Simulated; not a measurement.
# Br: single points about a listed cell, part 2 of 2

How do energy, forces, pressure and gap of Br change under further strains and shifts, swapped elements, distortions that keep the symmetry, other functionals? Each case is one self-consistent run.

DFT PBE, scalar-relativistic, plane waves, PAW. The steps go on from the part before.

## (6) A distortion of lower symmetry

The change: strain xx, yy, zz, yz, xz, xy = +2.3, +2.8, -6.4, +0.8, +0.0, +0.0 %; atoms moved by 0.15 Å root mean square, at most 0.15 Å.

File input.yaml:

```yaml
crystal:
  lattice:
    - [3.41187175, -2.3029664, -0.0180768]
    - [3.41187175, 2.3029664, 0.0180768]
    - [0.0, 0.0703704, 8.1582576]
  atoms:
    - { symbol: Br, position: [0.1566458644, 0.8720993957, 0.1228520223] }
    - { symbol: Br, position: [0.6318441411, 0.3394105988, 0.3782639543] }
    - { symbol: Br, position: [0.8720993957, 0.1566458644, 0.8771479777] }
    - { symbol: Br, position: [0.3394105988, 0.6318441411, 0.6217360457] }
basis:
  ecutwfc: 420
kpoints:
  mp_grid: { grid: [8, 8, 4] }
hamiltonian:
  xc: pbe
scf:
  occupations: { method: gaussian, width: 0.02 }
output:
  forces: true
  stress: true
  eigenvalues: true
```

Run with:

```console
$ dft run input.yaml --threads 1 --pin off --max-ram 1331MiB --backend cpu --events-out ev --progress --plain --runs-dir out
```

What it wrote (excerpt; [...] marks lines left out):

```text
Warning: RAYON_NUM_THREADS=1 ignored (pool sized by the plan → 1); use --threads N
[...]
Pseudopotentials: kind: paw
Pseudopotential: Br, paw, valence charge 7, recommended cutoff 420 eV (normal), Br.paw
Functional definition: PBE
[...]
Crystal: 4 atoms, lattice volume = 128.197 Å³
Basis set: ecut = 420 eV, 2511 PW (Γ), exchange–correlation on 60×60×120 points (8 copies of the dense FFT grid, shifted against one another)
Bands: 18, of which v1, the nominal top of the filled ones, is band 14 counted from 1 (13 counted from 0)
Symmetry: 2 space group operations
Space group: C2 (ITA 5), of the structure as read, at distance tolerance 5.0e-5 Å
k-points: 78 of 256 (time reversal used)
[...]
SCF iter   1: F=—  HF=-11132.564876 eV  |F-HF|=—  |Δ(HF+E_count)|=         —  Δρ=1.62e-3  dr2=3.72e-3  ethr=1.77e-3  ⟨swp⟩=6.5  Hψ=8214  notcnv=0
[...]
SCF iter   6: F=-11132.566898 eV  HF=-11132.566898 eV  |F-HF|=6.07e-9  |Δ(HF+E_count)|=   3.04e-7  Δρ=2.24e-6  dr2=7.38e-9  ethr=3.57e-10  ⟨swp⟩=6.9  Hψ=7497  notcnv=0
[...]
SCF converged after 6 iterations
Free energy (F): -11132.566898 eV
[...]
E sigma→0 (E₀):  -11132.566898 eV
Fermi energy:    2.813215 eV
[...]
--- Forces (eV/Å), atoms counted from 1 ---
  atom   1  Br    -0.06685412    -0.11196637    -0.06404894
  atom   2  Br     0.06685381     0.10912068     0.34697575
  atom   3  Br    -0.06685412     0.11196637     0.06404894
  atom   4  Br     0.06685381    -0.10912068    -0.34697575
[...]
--- Stress (GPa, compression-positive) ---
        1.540169       0.000000       0.000000
        0.000000       0.061361      -0.920357
        0.000000      -0.920357       1.073168
  P = ⅓ Tr σ = 0.8916 GPa (8.916 kbar)
--- Band table (eV; the first three rows and the last of 78) ---
  k-point 0: bands = ["-13.6553", "-12.9695", "-11.4969", "-10.3951", "-2.6405", "-1.7001", "-0.2522", "0.1004", "0.4790", "0.6105", "0.6693", "1.8136", "1.8137", "1.8415", "3.7537", "4.1497", "8.1804", "9.1069"]
[...]
```

It took 26 s on 1 thread of an x86-64 CPU, shared host; peak memory 0.43 GiB.

## (7) Changed: ecutwfc 14.7 Ry, accuracy medium

input.yaml: that of step 6 with these lines changed.

```diff
@@ -11,3 +11,3 @@
 basis:
-  ecutwfc: 420
+  ecutwfc: "14.7 Ry"
 kpoints:
@@ -20,3 +20,4 @@
   forces: true
+  eigenvalues: true
   stress: true
-  eigenvalues: true
+accuracy: medium
```

Run with:

```console
$ dft run input.yaml --threads 1 --pin off --max-ram 1331MiB --backend cpu --events-out ev --progress --plain --runs-dir out
```

What it wrote (excerpt; [...] marks lines left out):

```text
Warning: basis.ecutwfc = 200.00368890801178 eV is below the records' recommended 420 eV, and the density's cutoff is lower with it unless basis.ecutrho_ratio is high enough to keep the records' density cutoff: compare with a run at a higher cutoff
Warning: RAYON_NUM_THREADS=1 ignored (pool sized by the plan → 1); use --threads N
[...]
Pseudopotentials: kind: paw
Pseudopotential: Br, paw, valence charge 7, recommended cutoff 420 eV (normal), Br.paw
Functional definition: PBE
[...]
Crystal: 4 atoms, lattice volume = 128.197 Å³
Basis set: ecut = 200.00368890801178 eV, 829 PW (Γ), exchange–correlation on 40×40×80 points (8 copies of the dense FFT grid, shifted against one another)
Bands: 18, of which v1, the nominal top of the filled ones, is band 14 counted from 1 (13 counted from 0)
Symmetry: 2 space group operations
Space group: C2 (ITA 5), of the structure as read, at distance tolerance 5.0e-5 Å
k-points: 78 of 256 (time reversal used)
[...]
SCF iter   1: F=—  HF=-11128.823403 eV  |F-HF|=—  |Δ(HF+E_count)|=         —  Δρ=8.69e-3  dr2=3.46e-2  ethr=1.77e-3  ⟨swp⟩=7.1  Hψ=8208  notcnv=0
[...]
SCF iter   6: F=-11128.843177 eV  HF=-11128.843177 eV  |F-HF|=3.21e-8  |Δ(HF+E_count)|=   6.36e-7  Δρ=3.55e-6  dr2=2.12e-8  ethr=3.57e-10  ⟨swp⟩=6.3  Hψ=6789  notcnv=0
[...]
SCF converged after 6 iterations
Free energy (F): -11128.843177 eV
[...]
E sigma→0 (E₀):  -11128.843177 eV
Fermi energy:    2.780365 eV
[...]
--- Forces (eV/Å), atoms counted from 1 ---
  atom   1  Br    -0.06691990    -0.09425144    -0.12181401
  atom   2  Br     0.06691926     0.12887771     0.40780228
  atom   3  Br    -0.06691990     0.09425144     0.12181401
  atom   4  Br     0.06691926    -0.12887771    -0.40780228
[...]
--- Stress (GPa, compression-positive) ---
        1.537567       0.000000       0.000000
        0.000000       0.211045      -0.933954
        0.000000      -0.933954       1.082133
  P = ⅓ Tr σ = 0.9436 GPa (9.436 kbar)
--- Band table (eV; the first three rows and the last of 78) ---
  k-point 0: bands = ["-13.4165", "-12.6903", "-11.2126", "-9.9718", "-2.6826", "-1.7176", "-0.2869", "0.0810", "0.4370", "0.5900", "0.6277", "1.7735", "1.7748", "1.7997", "3.7324", "4.1054", "8.3153", "9.1440"]
[...]
```

Run time: 9.9 s. Hardware: 1 thread of an x86-64 CPU, shared host; peak memory 0.35 GiB.

| run | ending | energy change | pressure (GPa) | gap (eV) | force (eV/Å) | cycles | time |
| --- | --- | --- | --- | --- | --- | --- | --- |
| step 6 | converged | 0 | 0.9 | 1.32 | 0.37 | 6 | 26 s |
| variant | converged | +930.9 meV/atom | 0.9 | 1.34 | 0.43 | 6 | 9.9 s |

Changing the cutoff and accuracy level moves the energy by +930.9 meV/atom, and the largest force goes from 0.37 to 0.43 eV/Å. The log warns that the cutoff is under what these potentials recommend, so the shift holds truncation error. Cost: 9.9 s against 26 s. The variant is not converged in its settings.

## (8) Substitution of an element, cell strained: Br → F, first probe

Against the listed cell: F takes all sites of Br, and lengths are scaled by 0.685 as a first guess of the size; strain xx, yy, zz, yz, xz, xy = +1.2, +1.2, +1.2, +0.0, +0.0, +0.0 %.

File input.yaml:

```yaml
crystal:
  lattice:
    - [2.3114546498, -1.552521264, 0.0]
    - [2.3114546498, 1.552521264, 0.0]
    - [0.0, 0.0, 6.043743492]
  atoms:
    - { symbol: F, position: [0.135, 0.865, 0.11] }
    - { symbol: F, position: [0.635, 0.365, 0.39] }
    - { symbol: F, position: [0.865, 0.135, 0.89] }
    - { symbol: F, position: [0.365, 0.635, 0.61] }
basis:
  ecutwfc: 420
kpoints:
  mp_grid: { grid: [8, 8, 4] }
hamiltonian:
  xc: pbe
scf:
  occupations: { method: gaussian, width: 0.1 }
output:
  forces: true
  stress: true
  eigenvalues: true
```

Run with:

```console
$ dft run input.yaml --threads 1 --pin off --max-ram 1331MiB --backend cpu --events-out ev --progress --plain --runs-dir out
```

What it wrote (excerpt; [...] marks lines left out):

```text
[...]
SCF converged after 6 iterations
Free energy (F): -3221.575983 eV
[...]
E sigma→0 (E₀):  -3221.575983 eV
Fermi energy:    -0.438139 eV
[...]
--- Forces (eV/Å), atoms counted from 1 ---
  atom   1  F      0.00000000     1.40359929    -1.94413194
  atom   2  F      0.00000000     1.40359929     1.94413194
  atom   3  F      0.00000000    -1.40359929     1.94413194
  atom   4  F     -0.00000000    -1.40359929    -1.94413194
[...]
--- Stress (GPa, compression-positive) ---
        9.097571       0.000000      -0.000000
        0.000000      -1.925835      -0.000000
       -0.000000      -0.000000     -15.380443
  P = ⅓ Tr σ = -2.7362 GPa (-27.362 kbar)
--- Band table (eV; the first three rows and the last of 63) ---
  k-point 0: bands = ["-24.7040", "-24.0472", "-20.8626", "-19.7609", "-6.9660", "-5.7009", "-3.3506", "-3.2686", "-2.8280", "-2.7563", "-2.1130", "-1.5552", "-1.2259", "-1.2121", "0.2991", "1.1429", "10.7090", "13.7617"]
[...]
```

Wall time 4.4 s (1 thread of an x86-64 CPU, shared host); peak memory 0.33 GiB.

## (9) Substitution of an element, cell strained: Br → F

input.yaml: that of step 8 with these lines changed.

```diff
@@ -13,3 +13,3 @@
 kpoints:
-  mp_grid: { grid: [8, 8, 4] }
+  mp_grid: { grid: [10, 10, 6] }
 hamiltonian:
@@ -17,3 +17,3 @@
 scf:
-  occupations: { method: gaussian, width: 0.1 }
+  occupations: { method: gaussian, width: 0.02 }
 output:
```

Run with:

```console
$ dft run input.yaml --threads 1 --pin off --max-ram 1331MiB --backend cpu --events-out ev --progress --plain --runs-dir out
```

What it wrote (excerpt; [...] marks lines left out):

```text
Warning: RAYON_NUM_THREADS=1 ignored (pool sized by the plan → 1); use --threads N
[...]
Pseudopotentials: kind: paw
Pseudopotential: F, paw, valence charge 7, recommended cutoff 420 eV (normal), F.paw
Functional definition: PBE
[...]
Crystal: 4 atoms, lattice volume = 43.377 Å³
Basis set: ecut = 420 eV, 859 PW (Γ), exchange–correlation on 40×40×90 points (8 copies of the dense FFT grid, shifted against one another)
Bands: 18, of which v1, the nominal top of the filled ones, is band 14 counted from 1 (13 counted from 0)
Symmetry: 8 space group operations
Space group: Cmce (ITA 64), of the structure as read, at distance tolerance 3.5e-5 Å
k-points: 124 of 600
[...]
SCF iter   1: F=—  HF=-3221.575519 eV  |F-HF|=—  |Δ(HF+E_count)|=         —  Δρ=8.62e-3  dr2=6.54e-3  ethr=1.77e-3  ⟨swp⟩=4.5  Hψ=9155  notcnv=0
[...]
SCF iter   6: F=-3221.576027 eV  HF=-3221.576027 eV  |F-HF|=5.04e-9  |Δ(HF+E_count)|=   8.09e-8  Δρ=6.40e-6  dr2=5.44e-9  ethr=2.29e-10  ⟨swp⟩=2.0  Hψ=7567  notcnv=0
[...]
SCF converged after 6 iterations
Free energy (F): -3221.576027 eV
[...]
E sigma→0 (E₀):  -3221.576027 eV
Fermi energy:    -0.442173 eV
[...]
--- Forces (eV/Å), atoms counted from 1 ---
  atom   1  F      0.00000000     1.40360817    -1.94416771
  atom   2  F     -0.00000000     1.40360817     1.94416771
  atom   3  F      0.00000000    -1.40360817     1.94416771
  atom   4  F      0.00000000    -1.40360817    -1.94416771
[...]
--- Stress (GPa, compression-positive) ---
        9.095076       0.000000      -0.000000
        0.000000      -1.932696      -0.000000
       -0.000000      -0.000000     -15.378732
  P = ⅓ Tr σ = -2.7388 GPa (-27.388 kbar)
--- Band table (eV; the first three rows and the last of 124) ---
  k-point 0: bands = ["-24.7040", "-24.0472", "-20.8626", "-19.7609", "-6.9660", "-5.7009", "-3.3506", "-3.2685", "-2.8280", "-2.7563", "-2.1130", "-1.5551", "-1.2259", "-1.2121", "0.2991", "1.1429", "10.7090", "13.7617"]
[...]
```

Wall time 8.1 s (1 thread of an x86-64 CPU, shared host); peak memory 0.36 GiB.

## (10) Summary of results

The summary covers parts 1 to 2.

| step | case | energy (meV/atom) | pressure (GPa) | largest force (eV/Å) | gap on the mesh (eV) |
| --- | --- | --- | --- | --- | --- |
| 2 | functional and cell changed: PBEsol | n/a | 0.7 | 0.95 | 1.78 |
| 3 | a change within the space group | +0.0 | 2.8 | 1.36 | 1.88 |
| 5 | a change within the space group | +114.0 | -3.5 | 1.09 | 0.59 |
| 6 | a distortion of lower symmetry | -31.9 | 0.9 | 0.37 | 1.32 |
| 9 | substitution of an element, cell strained: Br → F | n/a | -2.7 | 2.40 | 1.48 |

Energies are counted from step 3, with the smearing taken to zero. Other atoms or functionals have another zero of energy (n/a). 

Among the distorted cells of the listed formula and level the largest force, 1.36 eV/Å, comes in step 3, shared by 4 atoms. Among the distorted cells of the listed formula and level the gap runs from 0.59 eV to 1.88 eV.

These are semilocal Kohn-Sham gaps, which aren't the measured quantity. Such gaps usually fall short of the measured ones.
